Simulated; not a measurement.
**Stiffness of YTl from strained cells**

```xyz
2
Lattice="3.7510 0.0000 0.0000 0.0000 3.7510 0.0000 0.0000 0.0000 3.7510" Properties=species:S:1:pos:R:3 pbc="T T T"
Y     1.8755    1.8755    1.8755
Tl    0.0000    0.0000    0.0000
```

Atom numbers follow the list: Y1, Tl2.

The cell is COD entry 1527195, as deposited and not checked against the literature; nothing was relaxed.

Spin–orbit coupling is left out, though it moves levels of the heavy atoms by tenths of an eV or more.

All numbers below come from DFT, PBE, all-electron LAPW, scalar-relativistic.

Numerical set-up: a Γ-centred 11×11×11 k mesh, Fermi–Dirac smearing of 0.08 eV, basis error target 0.25 meV/atom, no spin polarisation.

The unstrained cell is at 2.41 GPa. Large strains and very small stresses are left out. Each strain is applied once, with fractional coordinates held (clamped ions), and σ below is the change of stress, positive in tension. One finite strain gives stress–strain coefficients at this pressure with an error of the order of the strain times third-order constants, a few per cent for each per cent of strain. In a metal the k mesh adds noise of tens of per cent to soft shears.

(1) With xy engineering shear strain of +1 %, the run gives σxy = 0.39 GPa and γxy = 2εxy = 0.0100. Which stiffness follows?

(2) With z strained by +1 % at fixed volume, the run gives σzz − σxx = 0.20 GPa and εzz − εxx = 0.0150. Which stiffness follows?

(3) Scaling the volume by 0.9800 and 1.0200 gives 3.81 GPa and 1.16 GPa. Combine this with the best C11 − C12 to estimate C11 and C12.

Answers

(1) C44 (clamped ions) = σxy/γxy = 39 GPa.

(2) C11 − C12 = (σzz − σxx)/(εzz − εxx) = 14 GPa.

(3) B = −ΔP/Δln V = 66.3 GPa = (C11 + 2 C12)/3; with C11 − C12 = 13.6 GPa, C11 = B + (2/3)(C11 − C12) = 75 GPa and C12 = B − (C11 − C12)/3 = 62 GPa.

Timing: 5 timed runs behind this (inputs of 2 atoms) needed 24 to 71 s of wall time each (median 32 s), on one thread (processor not recorded). The program was a development build.
